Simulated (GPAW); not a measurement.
WC (Qusongite):

```
CELL_PARAMETERS angstrom
2.90650 0.00000 0.00000
-1.45325 2.51710 0.00000
0.00000 0.00000 2.83660
ATOMIC_POSITIONS crystal
W 0.00000 0.00000 0.00000
C 0.66667 0.33333 0.50000
```

```yaml
Program: GPAW 26.7.0
Task: relaxation of cell and atoms
Functional: PBEsol
Dispersion: D3(BJ)+ATM
Potentials_or_basis: PAW data sets generated in the run's folder for this functional
Cutoff: 800 eV
Basis: pw
k_mesh: 9 × 9 × 8
Occupations: fermi-dirac, width 0.05 eV
Spin: no spin polarisation
```

At the start: pressure -9.5 GPa; volume 10.38 Å³/atom.

How do energy, volume and symmetry change on relaxing?

Over 4 steps the energy falls by 6.9 meV/atom and the volume is 10.14 Å³/atom (-2.3 %); space group P-6m2 (No. 187, to 0.05 Å).

The path:
| step | energy change (eV) | largest force (eV/Å) | pressure (GPa) | volume (Å³) |
| --- | --- | --- | --- | --- |
| 1 | 0.0000 | 0.0000 | -9.45 | 20.75 |
| 2 | -0.0113 | 0.0000 | -4.24 | 20.48 |
| 3 | -0.0137 | 0.0000 | 0.10 | 20.27 |
| 4 | -0.0137 | 0.0000 | 0.00 | 20.27 |

Final structure:
```cif
data_structure
_symmetry_space_group_name_H-M 'P 1'
_symmetry_Int_Tables_number 1
_cell_length_a 2.8846
_cell_length_b 2.8846
_cell_length_c 2.8135
_cell_angle_alpha 90.000
_cell_angle_beta 90.000
_cell_angle_gamma 120.000
_cell_volume 20.27
loop_
_atom_site_label
_atom_site_type_symbol
_atom_site_fract_x
_atom_site_fract_y
_atom_site_fract_z
_atom_site_occupancy
W1 W 0.00000 0.00000 0.00000 1
C1 C 0.66667 0.33333 0.50000 1
```

Caveat: the real-space grid changes only in steps as the cell moves; pairwise dispersion overbinds metals, which lowers pressure and volume.

Timing: the GPAW run behind this (2 atoms in its input) took 56 s of wall time on one thread of Arm Neoverse V2. The host was shared with other jobs.
